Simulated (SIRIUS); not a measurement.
# CuPd (Skaergaardite) (Pm-3m) in SIRIUS: convergence with k mesh, part 2 of 3

SIRIUS 7.12.0.

## Step 4: With k mesh 4 × 4 × 4

sirius.json

```json
{
  "control": {
    "processing_unit": "cpu",
    "std_evp_solver_name": "lapack",
    "gen_evp_solver_name": "lapack",
    "verbosity": 2,
    "print_forces": true,
    "ortho_rf": true,
    "use_second_variation": true,
    "rmt_max": 3.0,
    "num_bands_to_print": 24,
    "save_wf": true
  },
  "parameters": {
    "electronic_structure_method": "full_potential_lapwlo",
    "xc_functionals": ["XC_GGA_X_PBE", "XC_GGA_C_PBE"],
    "core_relativity": "dirac",
    "valence_relativity": "iora",
    "num_fv_states": 30,
    "smearing": "fermi_dirac",
    "smearing_width": 0.0018374661,
    "pw_cutoff": 20,
    "gk_cutoff": 3.78,
    "lmax_apw": 11,
    "lmax_rho": 8,
    "lmax_pot": 8,
    "num_mag_dims": 0,
    "auto_rmt": 0,
    "ngridk": [4, 4, 4],
    "shiftk": [0, 0, 0],
    "num_dft_iter": 80,
    "energy_tol": 1e-07,
    "density_tol": 1e-05,
    "use_symmetry": true
  },
  "settings": {"tol_ne": 1e-10},
  "iterative_solver": {"type": "exact"},
  "mixer": {"type": "anderson", "beta": 0.5, "max_history": 8},
  "unit_cell": {
    "lattice_vectors": [[5.6465016604, 0.0, 0.0], [0.0, 5.6465016604, 0.0], [0.0, 0.0, 5.6465016604]],
    "atom_types": ["Cu", "Pd"],
    "atom_files": {"Cu": "Cu.json", "Pd": "Pd.json"},
    "atoms": {"Cu": [[0.0, 0.0, 0.0]], "Pd": [[0.5, 0.5, 0.5]]}
  }
}
```

Cu.json

```json
{
  "name": "copper",
  "symbol": "Cu",
  "number": 29,
  "mass": 63.546,
  "rmin": 1e-06,
  "rmt": 2.33,
  "nrmt": 800,
  "rinf": 15.61,
  "core": "1s2s2p",
  "valence": [
    {"basis": [{"enu": 0.07, "dme": 0, "n": 0, "auto": 0}, {"enu": 0.07, "dme": 1, "n": 0, "auto": 0}]},
    {"l": 0, "n": 1, "basis": [{"enu": 0.17, "dme": 0, "n": 0, "auto": 0}]},
    {"l": 1, "n": 2, "basis": [{"enu": 0.17, "dme": 0, "n": 0, "auto": 0}]},
    {"l": 2, "n": 3, "basis": [{"enu": 0.17, "dme": 0, "n": 0, "auto": 0}]},
    {"l": 3, "n": 4, "basis": [{"enu": 0.17, "dme": 0, "n": 0, "auto": 0}]}
  ],
  "lo": [
    {"l": 0, "basis": [{"enu": 0.17, "dme": 0, "n": 0, "auto": 0}, {"enu": 0.17, "dme": 1, "n": 0, "auto": 0}]},
    {
      "l": 0,
      "basis": [{"enu": -3.8359, "dme": 0, "n": 3, "auto": 1}, {"enu": -3.8359, "dme": 1, "n": 3, "auto": 1}]
    },
    {
      "l": 0,
      "basis": [{"enu": -3.8359, "dme": 1, "n": 3, "auto": 1}, {"enu": 0.17, "dme": 0, "n": 0, "auto": 0}]
    },
    {"l": 0, "basis": [{"enu": 0.17, "dme": 0, "n": 0, "auto": 0}, {"enu": 3.1172, "dme": 0, "n": 0, "auto": 0}]},
    {"l": 1, "basis": [{"enu": 0.17, "dme": 0, "n": 0, "auto": 0}, {"enu": 0.17, "dme": 1, "n": 0, "auto": 0}]},
    {
      "l": 1,
      "basis": [{"enu": -2.2953, "dme": 0, "n": 3, "auto": 1}, {"enu": -2.2953, "dme": 1, "n": 3, "auto": 1}]
    },
    {
      "l": 1,
      "basis": [{"enu": -2.2953, "dme": 1, "n": 3, "auto": 1}, {"enu": 0.17, "dme": 0, "n": 0, "auto": 0}]
    },
    {"l": 1, "basis": [{"enu": 0.17, "dme": 0, "n": 0, "auto": 0}, {"enu": 3.5593, "dme": 0, "n": 0, "auto": 0}]},
    {"l": 2, "basis": [{"enu": 0.17, "dme": 0, "n": 0, "auto": 0}, {"enu": 0.17, "dme": 1, "n": 0, "auto": 0}]},
    {"l": 2, "basis": [{"enu": 0.17, "dme": 1, "n": 0, "auto": 0}, {"enu": 0.17, "dme": 2, "n": 0, "auto": 0}]},
    {"l": 2, "basis": [{"enu": 0.17, "dme": 0, "n": 0, "auto": 0}, {"enu": 3.0435, "dme": 0, "n": 0, "auto": 0}]},
    {"l": 3, "basis": [{"enu": 0.17, "dme": 0, "n": 0, "auto": 0}, {"enu": 0.17, "dme": 1, "n": 0, "auto": 0}]},
    {"l": 3, "basis": [{"enu": 0.17, "dme": 0, "n": 0, "auto": 0}, {"enu": 3.3751, "dme": 0, "n": 0, "auto": 0}]}
  ],
  "free_atom": [... radial grid and density of the free atom, the start of the SCF ...]
}
```

Pd.json

```json
{
  "name": "palladium",
  "symbol": "Pd",
  "number": 46,
  "mass": 106.42,
  "rmin": 1e-06,
  "rmt": 2.48,
  "nrmt": 800,
  "rinf": 14.72,
  "core": "1s2s2p3s3p3d",
  "valence": [
    {"basis": [{"enu": 0.07, "dme": 0, "n": 0, "auto": 0}, {"enu": 0.07, "dme": 1, "n": 0, "auto": 0}]},
    {"l": 0, "n": 1, "basis": [{"enu": 0.17, "dme": 0, "n": 0, "auto": 0}]},
    {"l": 1, "n": 2, "basis": [{"enu": 0.17, "dme": 0, "n": 0, "auto": 0}]},
    {"l": 2, "n": 3, "basis": [{"enu": 0.17, "dme": 0, "n": 0, "auto": 0}]},
    {"l": 3, "n": 4, "basis": [{"enu": 0.17, "dme": 0, "n": 0, "auto": 0}]}
  ],
  "lo": [
    {"l": 0, "basis": [{"enu": 0.17, "dme": 0, "n": 0, "auto": 0}, {"enu": 0.17, "dme": 1, "n": 0, "auto": 0}]},
    {"l": 0, "basis": [{"enu": -2.8, "dme": 0, "n": 4, "auto": 1}, {"enu": -2.8, "dme": 1, "n": 4, "auto": 1}]},
    {"l": 0, "basis": [{"enu": -2.8, "dme": 1, "n": 4, "auto": 1}, {"enu": 0.17, "dme": 0, "n": 0, "auto": 0}]},
    {"l": 0, "basis": [{"enu": 0.17, "dme": 0, "n": 0, "auto": 0}, {"enu": 2.7715, "dme": 0, "n": 0, "auto": 0}]},
    {"l": 1, "basis": [{"enu": 0.17, "dme": 0, "n": 0, "auto": 0}, {"enu": 0.17, "dme": 1, "n": 0, "auto": 0}]},
    {
      "l": 1,
      "basis": [{"enu": -1.5549, "dme": 0, "n": 4, "auto": 1}, {"enu": -1.5549, "dme": 1, "n": 4, "auto": 1}]
    },
    {
      "l": 1,
      "basis": [{"enu": -1.5549, "dme": 1, "n": 4, "auto": 1}, {"enu": 0.17, "dme": 0, "n": 0, "auto": 0}]
    },
    {"l": 1, "basis": [{"enu": 0.17, "dme": 0, "n": 0, "auto": 0}, {"enu": 3.1617, "dme": 0, "n": 0, "auto": 0}]},
    {"l": 2, "basis": [{"enu": 0.17, "dme": 0, "n": 0, "auto": 0}, {"enu": 0.17, "dme": 1, "n": 0, "auto": 0}]},
    {"l": 2, "basis": [{"enu": 0.17, "dme": 1, "n": 0, "auto": 0}, {"enu": 0.17, "dme": 2, "n": 0, "auto": 0}]},
    {"l": 2, "basis": [{"enu": 0.17, "dme": 0, "n": 0, "auto": 0}, {"enu": 2.7064, "dme": 0, "n": 0, "auto": 0}]},
    {"l": 3, "basis": [{"enu": 0.17, "dme": 0, "n": 0, "auto": 0}, {"enu": 0.17, "dme": 1, "n": 0, "auto": 0}]},
    {"l": 3, "basis": [{"enu": 0.17, "dme": 0, "n": 0, "auto": 0}, {"enu": 2.9991, "dme": 0, "n": 0, "auto": 0}]}
  ],
  "free_atom": [... radial grid and density of the free atom, the start of the SCF ...]
}
```

sirius_start.json

```json
{
  "control": {
    "processing_unit": "cpu",
    "std_evp_solver_name": "lapack",
    "gen_evp_solver_name": "lapack",
    "verbosity": 1,
    "print_forces": false,
    "ortho_rf": true,
    "use_second_variation": true,
    "rmt_max": 3.0,
    "num_bands_to_print": 24,
    "save_wf": false
  },
  "parameters": {
    "electronic_structure_method": "full_potential_lapwlo",
    "xc_functionals": ["XC_LDA_X", "XC_LDA_C_PW"],
    "core_relativity": "dirac",
    "valence_relativity": "iora",
    "num_fv_states": 30,
    "smearing": "fermi_dirac",
    "smearing_width": 0.0055123983,
    "pw_cutoff": 20,
    "gk_cutoff": 3.02,
    "lmax_apw": 11,
    "lmax_rho": 8,
    "lmax_pot": 8,
    "num_mag_dims": 0,
    "auto_rmt": 0,
    "ngridk": [2, 2, 2],
    "shiftk": [0, 0, 0],
    "num_dft_iter": 30,
    "energy_tol": 0.01,
    "density_tol": 0.05,
    "use_symmetry": true
  },
  "settings": {"tol_ne": 1e-10},
  "iterative_solver": {"type": "exact"},
  "mixer": {"type": "anderson", "beta": 0.5, "max_history": 8},
  "unit_cell": {
    "lattice_vectors": [[5.6465016604, 0.0, 0.0], [0.0, 5.6465016604, 0.0], [0.0, 0.0, 5.6465016604]],
    "atom_types": ["Cu", "Pd"],
    "atom_files": {"Cu": "Cu.json", "Pd": "Pd.json"},
    "atoms": {"Cu": [[0.0, 0.0, 0.0]], "Pd": [[0.5, 0.5, 0.5]]}
  }
}
```

Command:

```
$ OMP_NUM_THREADS=1 sirius.scf --input=sirius_start.json --output=start.json
$ OMP_NUM_THREADS=1 sirius.scf --input=sirius.json --output=output.json --task=1
```

Wall time 55 s (1 thread of Arm Neoverse V2, shared host); peak memory 0.35 GiB.

Results:

| Quantity | Value |
| --- | --- |
| Free energy | -182373.0553 eV |
| Band gap on the k mesh | none (metal or under the smearing width) |
| All electrons inside the program's atomic spheres | Pd 44.87; Cu 28.13 (radii Cu 2.33, Pd 2.48 bohr) |

## Step 5: With k mesh 5 × 5 × 5

Changes to sirius.json since step 4:

```diff
@@ -28,3 +28,3 @@
     "auto_rmt": 0,
-    "ngridk": [4, 4, 4],
+    "ngridk": [5, 5, 5],
     "shiftk": [0, 0, 0],
```

Cu.json is that of step 4.

Pd.json is that of step 4.

sirius_start.json is that of step 4.

Command:

```
$ OMP_NUM_THREADS=1 sirius.scf --input=sirius_start.json --output=start.json
$ OMP_NUM_THREADS=1 sirius.scf --input=sirius.json --output=output.json --task=1
```

Wall time 53 s (1 thread of Arm Neoverse V2, shared host); peak memory 0.35 GiB.

Results:

```yaml
Free_energy: -182373.1810 eV
Band_gap_on_the_k_mesh: none (metal or under the smearing width)
All_electrons_inside_the_program's_atomic_spheres: Pd 44.87; Cu 28.12 (radii Cu 2.33, Pd 2.48 bohr)
```

## Step 6: With k mesh 7 × 7 × 7

Changes to sirius.json since step 5:

```diff
@@ -28,3 +28,3 @@
     "auto_rmt": 0,
-    "ngridk": [5, 5, 5],
+    "ngridk": [7, 7, 7],
     "shiftk": [0, 0, 0],
```

Cu.json

```json
{
  "name": "copper",
  "symbol": "Cu",
  "number": 29,
  "mass": 63.546,
  "rmin": 1e-06,
  "rmt": 2.33,
  "nrmt": 800,
  "rinf": 15.61,
  "core": "1s2s2p",
  "valence": [
    {"basis": [{"enu": 0.05, "dme": 0, "n": 0, "auto": 0}, {"enu": 0.05, "dme": 1, "n": 0, "auto": 0}]},
    {"l": 0, "n": 1, "basis": [{"enu": 0.15, "dme": 0, "n": 0, "auto": 0}]},
    {"l": 1, "n": 2, "basis": [{"enu": 0.15, "dme": 0, "n": 0, "auto": 0}]},
    {"l": 2, "n": 3, "basis": [{"enu": 0.15, "dme": 0, "n": 0, "auto": 0}]},
    {"l": 3, "n": 4, "basis": [{"enu": 0.15, "dme": 0, "n": 0, "auto": 0}]}
  ],
  "lo": [
    {"l": 0, "basis": [{"enu": 0.15, "dme": 0, "n": 0, "auto": 0}, {"enu": 0.15, "dme": 1, "n": 0, "auto": 0}]},
    {
      "l": 0,
      "basis": [{"enu": -3.8559, "dme": 0, "n": 3, "auto": 1}, {"enu": -3.8559, "dme": 1, "n": 3, "auto": 1}]
    },
    {
      "l": 0,
      "basis": [{"enu": -3.8559, "dme": 1, "n": 3, "auto": 1}, {"enu": 0.15, "dme": 0, "n": 0, "auto": 0}]
    },
    {"l": 0, "basis": [{"enu": 0.15, "dme": 0, "n": 0, "auto": 0}, {"enu": 3.0972, "dme": 0, "n": 0, "auto": 0}]},
    {"l": 1, "basis": [{"enu": 0.15, "dme": 0, "n": 0, "auto": 0}, {"enu": 0.15, "dme": 1, "n": 0, "auto": 0}]},
    {
      "l": 1,
      "basis": [{"enu": -2.3153, "dme": 0, "n": 3, "auto": 1}, {"enu": -2.3153, "dme": 1, "n": 3, "auto": 1}]
    },
    {
      "l": 1,
      "basis": [{"enu": -2.3153, "dme": 1, "n": 3, "auto": 1}, {"enu": 0.15, "dme": 0, "n": 0, "auto": 0}]
    },
    {"l": 1, "basis": [{"enu": 0.15, "dme": 0, "n": 0, "auto": 0}, {"enu": 3.5393, "dme": 0, "n": 0, "auto": 0}]},
    {"l": 2, "basis": [{"enu": 0.15, "dme": 0, "n": 0, "auto": 0}, {"enu": 0.15, "dme": 1, "n": 0, "auto": 0}]},
    {"l": 2, "basis": [{"enu": 0.15, "dme": 1, "n": 0, "auto": 0}, {"enu": 0.15, "dme": 2, "n": 0, "auto": 0}]},
    {"l": 2, "basis": [{"enu": 0.15, "dme": 0, "n": 0, "auto": 0}, {"enu": 3.0235, "dme": 0, "n": 0, "auto": 0}]},
    {"l": 3, "basis": [{"enu": 0.15, "dme": 0, "n": 0, "auto": 0}, {"enu": 0.15, "dme": 1, "n": 0, "auto": 0}]},
    {"l": 3, "basis": [{"enu": 0.15, "dme": 0, "n": 0, "auto": 0}, {"enu": 3.3551, "dme": 0, "n": 0, "auto": 0}]}
  ],
  "free_atom": [... radial grid and density of the free atom, the start of the SCF ...]
}
```

Pd.json

```json
{
  "name": "palladium",
  "symbol": "Pd",
  "number": 46,
  "mass": 106.42,
  "rmin": 1e-06,
  "rmt": 2.48,
  "nrmt": 800,
  "rinf": 14.72,
  "core": "1s2s2p3s3p3d",
  "valence": [
    {"basis": [{"enu": 0.05, "dme": 0, "n": 0, "auto": 0}, {"enu": 0.05, "dme": 1, "n": 0, "auto": 0}]},
    {"l": 0, "n": 1, "basis": [{"enu": 0.15, "dme": 0, "n": 0, "auto": 0}]},
    {"l": 1, "n": 2, "basis": [{"enu": 0.15, "dme": 0, "n": 0, "auto": 0}]},
    {"l": 2, "n": 3, "basis": [{"enu": 0.15, "dme": 0, "n": 0, "auto": 0}]},
    {"l": 3, "n": 4, "basis": [{"enu": 0.15, "dme": 0, "n": 0, "auto": 0}]}
  ],
  "lo": [
    {"l": 0, "basis": [{"enu": 0.15, "dme": 0, "n": 0, "auto": 0}, {"enu": 0.15, "dme": 1, "n": 0, "auto": 0}]},
    {"l": 0, "basis": [{"enu": -2.82, "dme": 0, "n": 4, "auto": 1}, {"enu": -2.82, "dme": 1, "n": 4, "auto": 1}]},
    {"l": 0, "basis": [{"enu": -2.82, "dme": 1, "n": 4, "auto": 1}, {"enu": 0.15, "dme": 0, "n": 0, "auto": 0}]},
    {"l": 0, "basis": [{"enu": 0.15, "dme": 0, "n": 0, "auto": 0}, {"enu": 2.7515, "dme": 0, "n": 0, "auto": 0}]},
    {"l": 1, "basis": [{"enu": 0.15, "dme": 0, "n": 0, "auto": 0}, {"enu": 0.15, "dme": 1, "n": 0, "auto": 0}]},
    {
      "l": 1,
      "basis": [{"enu": -1.5749, "dme": 0, "n": 4, "auto": 1}, {"enu": -1.5749, "dme": 1, "n": 4, "auto": 1}]
    },
    {
      "l": 1,
      "basis": [{"enu": -1.5749, "dme": 1, "n": 4, "auto": 1}, {"enu": 0.15, "dme": 0, "n": 0, "auto": 0}]
    },
    {"l": 1, "basis": [{"enu": 0.15, "dme": 0, "n": 0, "auto": 0}, {"enu": 3.1417, "dme": 0, "n": 0, "auto": 0}]},
    {"l": 2, "basis": [{"enu": 0.15, "dme": 0, "n": 0, "auto": 0}, {"enu": 0.15, "dme": 1, "n": 0, "auto": 0}]},
    {"l": 2, "basis": [{"enu": 0.15, "dme": 1, "n": 0, "auto": 0}, {"enu": 0.15, "dme": 2, "n": 0, "auto": 0}]},
    {"l": 2, "basis": [{"enu": 0.15, "dme": 0, "n": 0, "auto": 0}, {"enu": 2.6864, "dme": 0, "n": 0, "auto": 0}]},
    {"l": 3, "basis": [{"enu": 0.15, "dme": 0, "n": 0, "auto": 0}, {"enu": 0.15, "dme": 1, "n": 0, "auto": 0}]},
    {"l": 3, "basis": [{"enu": 0.15, "dme": 0, "n": 0, "auto": 0}, {"enu": 2.9791, "dme": 0, "n": 0, "auto": 0}]}
  ],
  "free_atom": [... radial grid and density of the free atom, the start of the SCF ...]
}
```

Changes to sirius_start.json since step 5:

```diff
@@ -28,3 +28,3 @@
     "auto_rmt": 0,
-    "ngridk": [2, 2, 2],
+    "ngridk": [3, 3, 3],
     "shiftk": [0, 0, 0],
```

Potentials or basis: all-electron FP-LAPW, apw+lo standard.

Command:

```
$ OMP_NUM_THREADS=1 sirius.scf --input=sirius_start.json --output=start.json
$ OMP_NUM_THREADS=1 sirius.scf --input=sirius.json --output=output.json --task=1
```

It took 49 s on 1 thread of Arm Neoverse V2, shared host; peak memory 0.38 GiB.

Results:

* Free energy: -182373.1844 eV
* Band gap on the k mesh: none (metal or under the smearing width)
* All electrons inside the program's atomic spheres: Pd 44.87; Cu 28.12 (radii Cu 2.33, Pd 2.48 bohr)

[end of part 2 of 3]
